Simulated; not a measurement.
Crystal: CSO.

```xyz
3
Lattice="3.2940 1.9018 2.0235 -3.2940 1.9018 2.0235 0.0000 -3.8036 2.0235" Properties=species:S:1:pos:R:3 pbc="T T T"
S     0.0000    0.0000    3.2842
O     0.0000    0.0000    6.0189
C     0.0000    0.0000    4.8425
```

The cell comes from a database or a generator and needn't be the stable form of this composition.

Base run:

| Property | Result |
| --- | --- |
| Program | unnamed code |
| Functional | HSE06 |
| Potentials or basis | built-in PAW |
| Cutoff | 420 eV |
| Density cutoff | 1680 eV |
| k mesh | 4 × 4 × 4 |
| Occupations | fixed |
| Spin | no spin polarisation |

Its results: band gap on the k mesh 6.28 eV, indirect (least direct gap 6.42 eV); largest force 2.307 eV/Å.

Problem. The run is repeated on the same cell with these changes: functional from HSE06 to PBE0; level from hse06 to pbe0. What comes out?

Solution. Band gap on the k mesh 7.05 eV, indirect (least direct gap 7.19 eV); largest force 2.334 eV/Å.

Caveats: the k mesh misses the band edges, so the gap on the mesh is wider than the one along the path; the PAW data sets come from PBE, with cores solved anew for the run's functional, which leaves a small shift of forces and pressure; forces of over 1 eV/Å show positions far from the minimum, so gaps and moduli don't describe the material at rest.

Not every run made on this cell is shown here.

Wall times with 3 atoms in the input: HSE06 band structure, 14 s; PBE0 band structure, 17 s. They ran on one NVIDIA H100 GPU, with 2 threads of AMD EPYC 7R13 (Zen 3). The times give a sense of scale, and aren't a controlled comparison. The hosts were shared, and the program was a development build.
